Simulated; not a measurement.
# EuMg2Sb2 (P-3m1): a single-point run

The task is a single-point run on EuMg2Sb2 (P-3m1). The structure is shown as the input types it.

Program: an electronic-structure code. Level of theory: DFT r2SCAN, scalar-relativistic, plane waves, PAW. These are calculated values, not measurements.

3 further runs of the same task are left out: 1 for a known fault of the program, 2 that didn't finish. Runs told in other sessions of the task aren't counted.

## (1) The structure to begin with

The structure is trigonal, space group P-3m1 (No. 164). The conventional cell has a = 4.705 Å, b = 4.705 Å, c = 7.714 Å, α = 90.00°, β = 90.00°, γ = 120.00°. Around Eu (site symmetry -3m) lie 6 Sb at 3.34 Å. Mg (site symmetry 3m) is surrounded by 4 Sb at 2.86 to 2.91 Å. Sb (site symmetry 3m) has 4 Mg at 2.86 to 2.91 Å and 3 Eu at 3.34 Å in its first shell of neighbours.

Structure file:

```cif
data_structure
_symmetry_space_group_name_H-M 'P-3m1'
_symmetry_Int_Tables_number 164
_cell_length_a 4.7046
_cell_length_b 4.7046
_cell_length_c 7.7145
_cell_angle_alpha 90.000
_cell_angle_beta 90.000
_cell_angle_gamma 120.000
_cell_volume 147.87
loop_
_atom_site_label
_atom_site_type_symbol
_atom_site_symmetry_multiplicity
_atom_site_Wyckoff_symbol
_atom_site_fract_x
_atom_site_fract_y
_atom_site_fract_z
_atom_site_occupancy
Eu1 Eu 1 a 0.00000 0.00000 0.00000 1
Mg1 Mg 2 d 0.33333 0.66667 0.62987 1
Sb1 Sb 2 d 0.66667 0.33333 0.74711 1
```

## (2) The run

The input, input.yaml:

```yaml
crystal:
  lattice:
    - [4.704555922818, 0.0, 0.0]
    - [-2.352277961409, 4.074264942685, 0.0]
    - [0.0, 0.0, 7.7144748911]
  atoms:
    - { symbol: Eu, position: [0.0, 0.0, 0.0], spin: 7.0 }
    - { symbol: Mg, position: [0.3333333333333, 0.6666666666667, 0.6298700204] }
    - { symbol: Mg, position: [0.6666666666667, 0.3333333333333, 0.3701299796] }
    - { symbol: Sb, position: [0.6666666666667, 0.3333333333333, 0.7471084844] }
    - { symbol: Sb, position: [0.3333333333333, 0.6666666666667, 0.2528915156] }
basis:
  ecutwfc: 500
  ecutrho_ratio: 4
kpoints:
  mp_grid: { grid: [1, 1, 1] }
hamiltonian:
  xc: r2scan
scf:
  occupations: { method: gaussian, width: 0.05 }
  max_iter: 75
output:
  forces: true
  stress: true
magnetization:
  spin_polarized: true
```

The run is started by

```sh
$ dft run input.yaml --threads 4 --pin off --max-ram 7168MiB --backend cpu --events-out ev --progress --plain --runs-dir out
```

**Question.** How will this run end, and is anything wrong with its input?

This run ends as converged, with warnings (stability check not made, symmetry narrowed by open shell). Its log warns: «crystal.symmetry: left for the order of Eu's open 4f shell — unitary ops 12 → 1 (the run's iterations solve that shell at the Γ point alone ...»

Look at the input: kpoints.mp_grid.grid is [1, 1, 1]. Band dispersion is ignored when only one k-point is used.

Run again and compare: set kpoints.mp_grid.grid to [8, 8, 4].

Timing: of two timed runs behind this (inputs of 5 atoms), the shorter needed 9.5 s of wall time and the longer 83 s, on 4 threads of Arm Neoverse V2. The hosts were shared with other jobs. The program was a development build.
